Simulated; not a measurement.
## EuAl4: the effect of starting spin order

Crystal: EuAl4.

```
CELL_PARAMETERS angstrom
-2.16794 2.16794 5.59596
2.16794 -2.16794 5.59596
2.16794 2.16794 -5.59596
ATOMIC_POSITIONS crystal
Eu 0.00000 0.00000 0.00000
Al 0.38578 0.38578 0.00000
Al 0.61422 0.61422 0.00000
Al 0.25000 0.75000 0.50000
Al 0.75000 0.25000 0.50000
```

The cell is a database's computed one.

Alike in all runs:

| Property | Result |
| --- | --- |
| Program | unnamed code |
| Task | single point |
| Functional | PBE |
| Potentials or basis | built-in PAW |
| Cutoff | 420 eV (not typed: the program's choice for these potentials) |
| k mesh | 9 × 9 × 9 |
| Occupations | fermi-dirac, width 0.05 eV |

```tsv
starting spin order	spin	starting moments	energy over the lowest run (meV/atom)	pressure (GPa)	largest force (eV/Å)	final net moment (μB)	final largest site moment (μB)
spin off	no spin polarisation	-	?	?	?	?	?
fm	collinear spin, ferromagnetic start	[7.0, 0.0, 0.0, 0.0, 0.0] μB	0.0	0.3	0.11	6.95	6.77
random	collinear spin, random start	[-3.77, 0.0, 0.0, 0.0, 0.0] μB	0.0	0.3	0.11	-6.95	6.77
```

**Question.** What does the run with starting spin order spin off give?

**Answer.** Energy over the lowest run 1397.2 meV/atom; pressure -2.2 GPa; largest force 0.27 eV/Å; final net moment 0.00 μB; final largest site moment 0.00 μB.

Run times: 3 timed runs behind this (PBE single point; inputs of 5 atoms) needed 9.2 to 22 s of wall time each, on 2 threads of Arm Neoverse V1. Launch command: `dft run input.yaml --threads 2 --pin off --max-ram 5632MiB --backend cpu --events-out ev --progress --plain --runs-dir out`. The hosts were shared, so the times are rough. The program was a development build.
